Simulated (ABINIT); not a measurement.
# ZrAu2 (I4/mmm) in ABINIT: reference runs

How does ZrAu2 come out in PBE? The cell is run as given and disturbed.

All numbers are computed with ABINIT 10.8.3 (patched build); they aren't measurements. Logs are shortened: lines on timing, memory, paths and dates and some standing lists are left out, and cuts for length are marked. The log counts tension as positive stress, the text compression.

### 1 The crystal as given

The structure is tetragonal, space group I4/mmm (No. 139). Conventional cell: a = 3.570 Å, b = 3.570 Å, c = 8.831 Å, α = 90.00°, β = 90.00°, γ = 90.00°. Au (site symmetry 4mm) has 5 Au at 2.91 to 2.97 Å and 5 Zr at 2.93 Å as nearest neighbours. Zr (site symmetry 4/mmm) has 10 Au at 2.93 Å as nearest neighbours.

The cell comes from a database or a generator and needn't be the stable form of this composition.

### 2 Single point, PBE

Contents of run.abi:

```
pp_dirpath "./"
pseudos "Au.GGA_PBE-JTH.xml, Zr.GGA_PBE-JTH.xml"

structure "poscar:POSCAR"
natom 3

ecut 20.0
pawecutdg 40.0

kptopt 1
ngkpt 10 10 10
nshiftk 1
shiftk 0.0 0.0 0.0

ixc 11

nband 21
occopt 3
tsmear 0.05 eV

nstep 100
tolvrs 1.0e-9

iomode 3
prtwf 0
prtden 0
prteig 0
prtebands 0
```

Contents of POSCAR:

```
ZrAu2
1.0
   -1.7852213500      1.7852213500      4.4154701200
    1.7852213500     -1.7852213500      4.4154701200
    1.7852213500      1.7852213500     -4.4154701200
Au Zr
2 1
Direct
    0.3316818800      0.3316818800      0.0000000000  Au
    0.6683181200      0.6683181200      0.0000000000  Au
    0.0000000000      0.0000000000      0.0000000000  Zr
```

Potentials or basis: JTH PAW PBE v2.0.

The run is started by

```sh
$ abinit run.abi > log 2>&1
```

run.abo:

```text
.Version 10.8.3 of ABINIT
 Symmetries : space group I4/m m m (#139); Bravais tI (body-center tetrag.)
================================================================================
 Values of the parameters that define the memory need of the present run
     intxc =       0    ionmov =       0      iscf =      17    lmnmax =      18
     lnmax =       6     mgfft =      40  mpssoang =       3    mqgrid =    3001
     natom =       3  nloc_mem =       2    nspden =       1   nspinor =       1
    nsppol =       1      nsym =      16    n1xccc =       1    ntypat =       2
    occopt =       3   xclevel =       2
       mpw =        1642          nfft =       64000          nkpt =         102
 PAW method is used; the additional fine FFT grid is defined by:
   mgfftf=        60    nfftf =    216000
================================================================================
================================================================================

--------------------------------------------------------------------------------
------------- Echo of variables that govern the present computation ------------
--------------------------------------------------------------------------------
 -outvars: echo values of preprocessed input variables --------
            acell      1.0000000000E+00  1.0000000000E+00  1.0000000000E+00 Bohr
              amu      1.96966540E+02  9.12240000E+01
             ecut      2.00000000E+01 Hartree
                       outvar_i_n : Printing only first  50 k-points.
              ixc          11
                       outvar_i_n : Printing only first  50 k-points.
         kptrlatt       10    0    0      0   10    0      0    0   10
          kptrlen      6.74715885E+01
            natom           3
            nband          21
            ngfft          40      40      40
          ngfftdg          60      60      60
             nkpt         102
            nstep         100
             nsym          16
           ntypat           2
                       prtocc : prtvol=0, do not print more k-points.
           occopt           3
        pawecutdg      4.00000000E+01 Hartree
         pawxcdev           0
           prtden           0
        prtebands           0
           prteig           0
            prtwf           0
            rprim     -3.3735794256E+00  3.3735794256E+00  8.3440292439E+00
                       3.3735794256E+00 -3.3735794256E+00  8.3440292439E+00
                       3.3735794256E+00  3.3735794256E+00 -8.3440292439E+00
          spgroup         139
           tolvrs      1.00000000E-09
           tsmear      1.83746611E-03 Hartree
            typat      1  1  2
           useylm           1
                       outvars : Printing only first  50 k-points.
           xangst      5.2025170591E-17 -4.4255077553E-17  2.9290628610E+00
                       1.4891757160E-17  7.6449144664E-19  5.9018773790E+00
[... 157 lines left out ...]
    2     -0.00000000000000    -0.00000000000000    -0.00088113191948
    3     -0.00000000000000     0.00000000000000    -0.00000000000000
 frms,max,avg= 4.1536957E-04 8.8113192E-04   0.000E+00  0.000E+00  0.000E+00 h/b

 cartesian forces (eV/Angstrom) at end:
    1      0.00000000000000     0.00000000000000     0.04530962504954
    2     -0.00000000000000    -0.00000000000000    -0.04530962504954
    3     -0.00000000000000     0.00000000000000    -0.00000000000000
 frms,max,avg= 2.1359162E-02 4.5309625E-02   0.000E+00  0.000E+00  0.000E+00 e/A
 length scales=  1.000000000000  1.000000000000  1.000000000000 bohr
              =  0.529177210544  0.529177210544  0.529177210544 angstroms
 Fermi (or HOMO) energy (hartree) =   0.36828   Average Vxc (hartree)=  -0.42775
 Eigenvalues (hartree) for nkpt= 102  k points:
 kpt#   1, nband= 21, wtk=  0.00100, kpt=  0.0000  0.0000  0.0000 (reduced coord)
  -1.46137   -0.65503   -0.64999   -0.64999    0.02914    0.13351    0.15523    0.15680
   0.16496    0.17718    0.18261    0.18261    0.19026    0.19026    0.23160    0.29315
   0.36845    0.37974    0.37974    0.42215    0.45968
      occupation numbers for kpt#   1
   2.00000    2.00000    2.00000    2.00000    2.00000    2.00000    2.00000    2.00000
   2.00000    2.00000    2.00000    2.00000    2.00000    2.00000    2.00000    2.00000
   0.95315    0.00389    0.00389    0.00000    0.00000
 prteigrs : prtvol=0 or 1, do not print more k-points.

--- !EnergyTerms
iteration_state     : {dtset: 1, }
comment             : Components of total free energy in Hartree
kinetic             :  2.97772601385317E+01
hartree             :  1.44079905009980E+01
xc                  : -1.28418642710058E+01
Ewald energy        : -1.10760095339594E+02
psp_core            :  7.69782899670719E+00
local_psp           : -6.04534859746198E+01
PAW spherical_terms :  1.62835029281896E+01
internal            : -1.15888863020793E+02
'-kT*entropy'       : -5.49824253643501E-04
total_energy        : -1.15889412845047E+02
total_energy_eV     : -3.15351157474651E+03
...

--- !EnergyTermsDC
iteration_state     : {dtset: 1, }
comment             : '"Double-counting" decomposition of free energy'
band_energy         : -1.86003084778366E+00
Ewald energy        : -1.10760095339594E+02
psp_core            :  7.69782899670719E+00
xc_dc               : -1.23574502323240E+01
PAW spherical_terms :  1.39088944970255E+00
internal            : -1.15888857973292E+02
'-kT*entropy'       : -5.49824253643501E-04
total_energy_dc     : -1.15889407797545E+02
total_energy_dc_eV  : -3.15351143739701E+03
...

--- !EnergyTermsWithPAWCore
iteration_state     : {dtset: 1, }
comment             : 'Components of total free energy, including PAW core contributions'
Total energy        : -4.16228444388259E+04
Total energy DC     : -4.16228444337784E+04
Total energy (eV)   : -1.13261529668127E+06
Total energy DC (eV): -1.13261529654392E+06
...

 Cartesian components of stress tensor (hartree/bohr^3)
  sigma(1 1)= -7.97336048E-05  sigma(3 2)=  0.00000000E+00
  sigma(2 2)= -7.97336048E-05  sigma(3 1)=  0.00000000E+00
  sigma(3 3)= -6.75410636E-05  sigma(2 1)=  0.00000000E+00

-Cartesian components of stress tensor (GPa)         [Pressure=  2.2263E+00 GPa]
- sigma(1 1)= -2.34584364E+00  sigma(3 2)=  0.00000000E+00
- sigma(2 2)= -2.34584364E+00  sigma(3 1)=  0.00000000E+00
- sigma(3 3)= -1.98712670E+00  sigma(2 1)=  0.00000000E+00

== END DATASET(S) ==============================================================
================================================================================

 -outvars: echo values of variables after computation  --------
            acell      1.0000000000E+00  1.0000000000E+00  1.0000000000E+00 Bohr
           etotal     -1.1588940780E+02
            fcart      7.3644640833E-20  1.4592478567E-19  8.8113191948E-04
                      -4.4215210754E-20 -1.8877550042E-19 -8.8113191948E-04
                      -2.9429430079E-20  4.2850714753E-20 -0.0000000000E+00
            rprim     -3.3735794256E+00  3.3735794256E+00  8.3440292439E+00
                       3.3735794256E+00 -3.3735794256E+00  8.3440292439E+00
                       3.3735794256E+00  3.3735794256E+00 -8.3440292439E+00
           strten     -7.9733604769E-05 -7.9733604769E-05 -6.7541063583E-05
                       0.0000000000E+00  0.0000000000E+00  0.0000000000E+00
           xangst      5.2025170591E-17 -4.4255077553E-17  2.9290628610E+00
                       1.4891757160E-17  7.6449144664E-19  5.9018773790E+00
                       0.0000000000E+00  0.0000000000E+00  0.0000000000E+00
             xred      3.3168188000E-01  3.3168188000E-01  2.1762267851E-18
                       6.6831812000E-01  6.6831812000E-01  4.3849600518E-18
                       0.0000000000E+00  0.0000000000E+00  0.0000000000E+00
 Calculation completed.
```

It took 3.8 min on 1 thread of Arm Neoverse V2, shared host; peak memory 0.29 GiB.

What came out:

```yaml
Free_energy: -3153.5114 eV
Pressure: 2.2 GPa
Largest_force: 0.045 eV/Å
Band_gap_on_the_k_mesh: none (metal or under the smearing width)
Valence_electrons_inside_the_program's_atomic_spheres: Au 9.56; Zr 8.95
```

Forces in eV/Å, atoms in the order of the input:
```
Au   0.000  0.000  0.045
Au   0.000  0.000 -0.045
Zr   0.000  0.000  0.000
```

Stress tensor (GPa, compression positive):
```
2.35 0.00 0.00
0.00 2.35 0.00
0.00 0.00 1.99
```

### 3 Single point, PBE

Contents of run.py:

```python
import json, os
import numpy as np
from ase.units import GPa
from ase.calculators.abinit import Abinit, AbinitProfile
from ase.io import read

atoms = read('ZrAu2.cif')

profile = AbinitProfile(command='abinit', pp_paths=[os.path.abspath('pseudos')])
params = dict(
    pps='pawxml', xc='PBE',
    ecut=544.2277,
    pawecutdg=1088.4554,
    kptopt=1,
    ngkpt=[10, 10, 10],
    nshiftk=1,
    shiftk=[0.0, 0.0, 0.0],
    ixc=11,
    nband=21,
    occopt=3,
    tsmear=0.05,
    nstep=100,
    tolvrs=1e-09,
    prtwf=0,
    prtden=0,
)

atoms.calc = Abinit(profile=profile, directory='run', **params)
energy = atoms.get_potential_energy()
forces = atoms.get_forces()
stress = atoms.get_stress()
print(f'energy {energy:.6f} eV')
print('forces (eV/A)')
print(np.round(forces, 5))
print('stress (GPa, Voigt, tension positive)', np.round(stress / GPa, 4))
json.dump(dict(energy=energy, forces=forces.tolist(), stress=stress.tolist(), cell=atoms.cell.tolist(), frac=atoms.get_scaled_positions(wrap=False).tolist()), open('results.json', 'w'))
```

Contents of ZrAu2.cif:

```cif
data_ZrAu2
_cell_length_a 5.08629599
_cell_length_b 5.08629599
_cell_length_c 5.08629599
_cell_angle_alpha 138.90466561
_cell_angle_beta 138.90466561
_cell_angle_gamma 59.52024776
_space_group_name_H-M_alt 'P1'
_space_group_name_Hall 'P 1'
_space_group_IT_number 1
loop_
_space_group_symop_operation_xyz
'x,y,z'
loop_
_atom_site_label
_atom_site_type_symbol
_atom_site_symmetry_multiplicity
_atom_site_Wyckoff_symbol
_atom_site_fract_x
_atom_site_fract_y
_atom_site_fract_z
_atom_site_occupancy
Au1 Au 1 a 0.3316818800 0.3316818800 0.0000000000 1
Au2 Au 1 a 0.6683181200 0.6683181200 0.0000000000 1
Zr1 Zr 1 a 0.0000000000 0.0000000000 0.0000000000 1
```

Potentials or basis: JTH PAW PBE v2.0.

The run is started by

```sh
$ python run.py
```

The log of the run:

```text
energy -3153.511575 eV
forces (eV/A)
[[ 0.03933  0.02249 -0.     ]
 [-0.03933 -0.02249  0.     ]
 [-0.       0.      -0.     ]]
stress (GPa, Voigt, tension positive) [-2.0755 -2.2575 -2.3458 -0.     -0.      0.1546]
```

abinit.in:

```text
ecut 544.2277 eV
ixc 11
kptopt 1
natom 3
nband 21
ngkpt
10 10 10
nshiftk 1
nsppol 1
nstep 100
occopt 3
pawecutdg 1088.4554 eV
prtden 0
prtwf 0
shiftk
0.0 0.0 0.0
tolvrs 1e-09
tsmear 0.05 eV
#Definition of the unit cell
acell
1.00000000000000 1.00000000000000 1.00000000000000 Angstrom
rprim
5.08629599000000 0.00000000000000 0.00000000000000
2.57994144678533 4.38341294302160 0.00000000000000
-3.83311871838446 -2.19170647150611 2.52468424390437
chkprim 0 # Allow non-primitive cells
#Definition of the atom types
ntypat 2
znucl 40 79
#Enumerate different atomic species
typat
 2 2 1
pseudos "./pseudos/Zr.GGA_PBE-JTH.xml,
./pseudos/Au.GGA_PBE-JTH.xml"
#Definition of the atoms
xcart
4.80510497201878 2.74747025520733 0.00000000000000
9.68198419914359 5.53597970355233 0.00000000000000
0.00000000000000 0.00000000000000 0.00000000000000
chkexit 1 # abinit.exit file in the running directory terminates after the current SCF
```

abinit.abo:

```text
.Version 10.8.3 of ABINIT
 Symmetries : space group I4/m m m (#139); Bravais tI (body-center tetrag.)
================================================================================
 Values of the parameters that define the memory need of the present run
     intxc =       0    ionmov =       0      iscf =      17    lmnmax =      18
     lnmax =       6     mgfft =      40  mpssoang =       3    mqgrid =    3001
     natom =       3  nloc_mem =       2    nspden =       1   nspinor =       1
    nsppol =       1      nsym =      16    n1xccc =       1    ntypat =       2
    occopt =       3   xclevel =       2
       mpw =        1642          nfft =       64000          nkpt =         102
 PAW method is used; the additional fine FFT grid is defined by:
   mgfftf=        60    nfftf =    216000
================================================================================
================================================================================

--------------------------------------------------------------------------------
------------- Echo of variables that govern the present computation ------------
--------------------------------------------------------------------------------
 -outvars: echo values of preprocessed input variables --------
            acell      1.8897261259E+00  1.8897261259E+00  1.8897261259E+00 Bohr
              amu      9.12240000E+01  1.96966540E+02
          chkexit           1
          chkprim           0
             ecut      1.99999991E+01 Hartree
                       outvar_i_n : Printing only first  50 k-points.
              ixc          11
                       outvar_i_n : Printing only first  50 k-points.
         kptrlatt       10    0    0      0   10    0      0    0   10
          kptrlen      6.74715885E+01
            natom           3
            nband          21
            ngfft          40      40      40
          ngfftdg          60      60      60
             nkpt         102
            nstep         100
             nsym          16
           ntypat           2
                       prtocc : prtvol=0, do not print more k-points.
           occopt           3
        pawecutdg      3.99999982E+01 Hartree
         pawxcdev           0
           prtden           0
            prtwf           0
            rprim      5.0862959900E+00  0.0000000000E+00  0.0000000000E+00
                       2.5799414468E+00  4.3834129430E+00  0.0000000000E+00
                      -3.8331187184E+00 -2.1917064715E+00  2.5246842439E+00
          spgroup         139
           tolvrs      1.00000000E-09
           tsmear      1.83746611E-03 Hartree
            typat      2  2  1
           useylm           1
                       outvars : Printing only first  50 k-points.
[... 158 lines left out ...]
    1      0.00076491910727     0.00043736661470    -0.00000000000000
    2     -0.00076491910727    -0.00043736661470     0.00000000000000
    3     -0.00000000000000     0.00000000000000    -0.00000000000000
 frms,max,avg= 4.1536886E-04 7.6491911E-04   0.000E+00  0.000E+00  0.000E+00 h/b

 cartesian forces (eV/Angstrom) at end:
    1      0.03933372197471     0.02249029558801    -0.00000000000017
    2     -0.03933372197471    -0.02249029558801     0.00000000000017
    3     -0.00000000000000     0.00000000000000    -0.00000000000000
 frms,max,avg= 2.1359125E-02 3.9333722E-02   0.000E+00  0.000E+00  0.000E+00 e/A
 length scales=  1.889726125908  1.889726125908  1.889726125908 bohr
              =  1.000000000000  1.000000000000  1.000000000000 angstroms
 Fermi (or HOMO) energy (hartree) =   0.36828   Average Vxc (hartree)=  -0.42775
 Eigenvalues (hartree) for nkpt= 102  k points:
 kpt#   1, nband= 21, wtk=  0.00100, kpt=  0.0000  0.0000  0.0000 (reduced coord)
  -1.46137   -0.65503   -0.64999   -0.64999    0.02914    0.13351    0.15523    0.15680
   0.16496    0.17718    0.18261    0.18261    0.19026    0.19026    0.23160    0.29315
   0.36845    0.37974    0.37974    0.42215    0.45968
      occupation numbers for kpt#   1
   2.00000    2.00000    2.00000    2.00000    2.00000    2.00000    2.00000    2.00000
   2.00000    2.00000    2.00000    2.00000    2.00000    2.00000    2.00000    2.00000
   0.95315    0.00389    0.00389    0.00000    0.00000
 prteigrs : prtvol=0 or 1, do not print more k-points.

--- !EnergyTerms
iteration_state     : {dtset: 1, }
comment             : Components of total free energy in Hartree
kinetic             :  2.97772603066313E+01
hartree             :  1.44079904737336E+01
xc                  : -1.28418642938315E+01
Ewald energy        : -1.10760095385608E+02
psp_core            :  7.69782900626295E+00
local_psp           : -6.04534859023884E+01
PAW spherical_terms :  1.62835027758954E+01
internal            : -1.15888863019305E+02
'-kT*entropy'       : -5.49824123080624E-04
total_energy        : -1.15889412843428E+02
total_energy_eV     : -3.15351157470247E+03
...

--- !EnergyTermsDC
iteration_state     : {dtset: 1, }
comment             : '"Double-counting" decomposition of free energy'
band_energy         : -1.86003083852619E+00
Ewald energy        : -1.10760095385608E+02
psp_core            :  7.69782900626295E+00
xc_dc               : -1.23574501983801E+01
PAW spherical_terms :  1.39088944124222E+00
internal            : -1.15888857975009E+02
'-kT*entropy'       : -5.49824123080624E-04
total_energy_dc     : -1.15889407799132E+02
total_energy_dc_eV  : -3.15351143744019E+03
...

--- !EnergyTermsWithPAWCore
iteration_state     : {dtset: 1, }
comment             : 'Components of total free energy, including PAW core contributions'
Total energy        : -4.16228444388243E+04
Total energy DC     : -4.16228444337800E+04
Total energy (eV)   : -1.13261529668123E+06
Total energy DC (eV): -1.13261529654397E+06
...

 Cartesian components of stress tensor (hartree/bohr^3)
  sigma(1 1)= -7.05450785E-05  sigma(3 2)= -3.75203682E-14
  sigma(2 2)= -7.67295421E-05  sigma(3 1)= -6.56416593E-14
  sigma(3 3)= -7.97335753E-05  sigma(2 1)=  5.25381260E-06

-Cartesian components of stress tensor (GPa)         [Pressure=  2.2263E+00 GPa]
- sigma(1 1)= -2.07550787E+00  sigma(3 2)= -1.10388734E-09
- sigma(2 2)= -2.25746107E+00  sigma(3 1)= -1.93124429E-09
- sigma(3 3)= -2.34584278E+00  sigma(2 1)=  1.54572503E-01

== END DATASET(S) ==============================================================
================================================================================

 -outvars: echo values of variables after computation  --------
            acell      1.8897261259E+00  1.8897261259E+00  1.8897261259E+00 Bohr
           etotal     -1.1588940780E+02
            fcart      7.6491910727E-04  4.3736661470E-04 -3.2983475137E-15
                      -7.6491910727E-04 -4.3736661470E-04  3.2985409940E-15
                      -3.6140072416E-20  1.8070036208E-20 -1.9348026881E-19
            rprim      5.0862959900E+00  0.0000000000E+00  0.0000000000E+00
                       2.5799414468E+00  4.3834129430E+00  0.0000000000E+00
                      -3.8331187184E+00 -2.1917064715E+00  2.5246842439E+00
           strten     -7.0545078481E-05 -7.6729542069E-05 -7.9733575319E-05
                      -3.7520368172E-14 -6.5641659321E-14  5.2538125956E-06
           xangst      2.5427520456E+00  1.4538986458E+00  0.0000000000E+00
                       5.1234853912E+00  2.9295142972E+00  0.0000000000E+00
                       0.0000000000E+00  0.0000000000E+00  0.0000000000E+00
             xred      3.3168188001E-01  3.3168188001E-01  0.0000000000E+00
                       6.6831811999E-01  6.6831811999E-01  0.0000000000E+00
                       0.0000000000E+00  0.0000000000E+00  0.0000000000E+00
 Calculation completed.
```

Wall time 3.8 min (1 thread of Arm Neoverse V2, shared host); peak memory 0.28 GiB.

What came out:

* Free energy: -3153.5114 eV
* Pressure: 2.2 GPa
* Largest force: 0.045 eV/Å
* Band gap on the k mesh: none (metal or under the smearing width)
* Valence electrons inside the program's atomic spheres: Au 9.56; Zr 8.95

Forces on the atoms (eV/Å):
```
Au   0.039  0.022  0.000
Au  -0.039 -0.022  0.000
Zr   0.000  0.000  0.000
```

Levels at points of the mesh, in eV from the Fermi level:
| k point | band 13 | band 14 | band 15 | band 16 | band 17 | band 18 | band 19 | band 20 | band 21 |
| --- | --- | --- | --- | --- | --- | --- | --- | --- | --- |
| (0.00, 0.00, 0.00) | -4.84 | -4.84 | -3.72 | -2.04 | 0.00 | 0.31 | 0.31 | 1.47 | 2.49 |
| (0.50, 0.00, 0.00) | -4.40 | -3.72 | -3.63 | -2.92 | -0.31 | 0.03 | 0.91 | 1.37 | 2.49 |
| (0.50, 0.50, 0.00) | -4.12 | -4.05 | -3.51 | -2.38 | -1.18 | 0.77 | 0.87 | 1.16 | 3.18 |
| (0.50, 0.50, 0.50) | -4.47 | -4.43 | -4.11 | -3.42 | -0.15 | 1.96 | 1.96 | 2.06 | 2.62 |

Spin-orbit coupling is left out, which matters for the levels of Au.

[end of part 1 of 2]
